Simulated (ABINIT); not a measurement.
Runs of ABINIT 10.8.3 (patched build) on CdO2. The structure is trigonal, space group P-3m1 (No. 164). Conventional cell: a = 3.476 Å, b = 3.476 Å, c = 4.148 Å, α = 90.00°, β = 90.00°, γ = 120.00°. Cd (site symmetry -3m) has 6 O at 2.25 Å as nearest neighbours. O (site symmetry 3m) is surrounded by 3 Cd at 2.25 Å. The cell comes from a database or a generator and needn't be the stable form of this composition.

| level | potentials or basis | cell | cutoff (eV) | fine-grid cutoff | gap on the mesh (eV) | pressure (GPa) | largest force (eV/Å) |
| --- | --- | --- | --- | --- | --- | --- | --- |
| PBE | JTH PAW PBE v2.0 | as given | 626 | 1224.51 eV | none | (a) | 0.10 |
| PBE | JTH PAW PBE v2.0 | atoms moved at random, drawn with an rms of 0.05 Å | 626 | 1224.51 eV | none | -6.4 | 0.52 |
| PBEsol | PseudoDojo NC SR PBEsol v0.4 stringent | as given | 1633 | - | none | -10.6 | 0.31 |
| PBEsol | PseudoDojo NC SR PBEsol v0.4.1 standard | as given | 1388 | - | none | -10.5 | 0.31 |

Alike in all rows: task single point; no spin polarisation; k mesh 9 × 9 × 7; smearing fermi-dirac 0.05 eV.

**Question.** Estimate the missing entries.

**Answer.** (a) -5.7.

A k mesh can miss the band edges, and the runs leave out spin-orbit coupling on Cd.

A gap of «none» marks a metal or a gap under the smearing width.

The runs don't all hold the same shells in valence.

Wall times with 3 atoms in the input: PBEsol single point (2 runs), 3.4 to 4 min each on one thread of Intel Xeon 6975P-C (Granite Rapids); PBE single point (2 runs), 2.2 to 9 min each on one thread of Arm Neoverse V2. Launch command: `abinit run.abi > log 2>&1`. The times give a sense of scale, and aren't a controlled comparison. The hosts were shared, so the times are rough.
